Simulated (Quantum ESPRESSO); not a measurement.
The system is SnS2 (Berndtite-2T).

```xyz
3
Lattice="3.6390 0.0000 0.0000 -1.8195 3.1515 0.0000 0.0000 0.0000 5.8680" Properties=species:S:1:pos:R:3 pbc="T T T"
Sn    0.0000    0.0000    0.0000
S     1.8195    1.0505    4.4010
S     0.0000    2.1010    1.4670
```

Base run:

* Program: Quantum ESPRESSO 7.5
* Functional: LDA
* Potentials or basis: PseudoDojo 0.4.1 SR LDA standard
* Cutoff: 980 eV
* Density cutoff: 3918 eV
* k mesh: 8 × 8 × 5
* Occupations: fermi-dirac, width 0.05 eV
* Spin: no spin polarisation

Its results: band gap on the k mesh 1.26 eV, indirect (least direct gap 1.71 eV); pressure -0.6 GPa; largest force 0.021 eV/Å.

Task: The run is repeated on the same cell with these changes: functional from LDA to PBE; potentials or basis from PseudoDojo 0.4.1 SR LDA standard to PseudoDojo 0.4.1 SR PBE standard. What comes out?

Result: Band gap on the k mesh 1.44 eV, indirect (least direct gap 1.95 eV); pressure 4.6 GPa; largest force 0.287 eV/Å.

Caveats: spin-orbit coupling is left out, which moves the levels of the heavy elements; some levels on the path didn't converge (some runs); this functional lacks dispersion, which binds the layers, so the pressure and a relaxed spacing across them are unreliable (some runs).

A k mesh can miss the band edges.

Wall times with 3 atoms in the input: LDA band structure, 2.1 min; PBE band structure, 2.1 min. They ran on one thread of Arm Neoverse V2. Each time covers all that its run computed. The hosts were shared with other jobs, which can slow a run.
